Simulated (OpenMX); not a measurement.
Crystal: CaF2.

```
CELL_PARAMETERS angstrom
3.74957 0.00000 0.00000
0.00000 3.74957 0.00000
0.00000 0.00000 3.02289
ATOMIC_POSITIONS crystal
Ca 0.00000 0.00000 0.50000
F 0.50000 0.00000 0.00000
F 0.00000 0.50000 0.00000
```

The cell comes from a database or a generator and needn't be the stable form of this composition.

* Program: OpenMX 3.8.5
* Task: single point
* Functional: PBE
* Potentials or basis: OpenMX 2013 PBE set, Ca9.0-s3p2d1, F6.0-s2p2d1, grid cutoff 400 Ry
* k mesh: 7 × 7 × 9
* Occupations: fermi-dirac, width 0.05 eV
* Spin: no spin polarisation

On this cell: pressure 0.7 GPa; largest force under 0.003 eV/Å; band gap on the k mesh 5.03 eV, indirect (least direct gap 5.56 eV).

The same run follows on a disturbed copy (atoms moved at random, drawn with an rms of 0.05 Å):

```
Ca F
1.0
     3.74957    0.00000    0.00000
     0.00000    3.74957    0.00000
     0.00000    0.00000    3.02289
Ca F
1 2
Direct
  0.99767 0.00677 0.51218
  0.49750 0.98935 0.00991
  0.01195 0.50573 0.00028
```

What changes?

The energy moves by +3.4 meV/atom; pressure 0.7 GPa; largest force 0.230 eV/Å; band gap on the k mesh 5.03 eV, indirect (least direct gap 5.56 eV).

Forces on the atoms (eV/Å):
```
Ca  -0.010  0.002 -0.061
F    0.153  0.169  0.025
F   -0.143 -0.158  0.024
```

The forces don't sum to zero, so they hold noise of the program's grid.

Caveats: an odd mesh through Γ misses points on the zone boundary, where band edges often lie; the basis of atomic orbitals isn't converged, which shifts pressures, moduli and gaps.

Of two timed runs behind this (PBE single point; inputs of 3 atoms), the shorter needed 1.9 min of wall time and the longer 2 min, on one thread of Arm Neoverse V2. Launch command: `openmx CaF2.dat -nt 1 > CaF2.std`. The hosts were shared with other jobs.
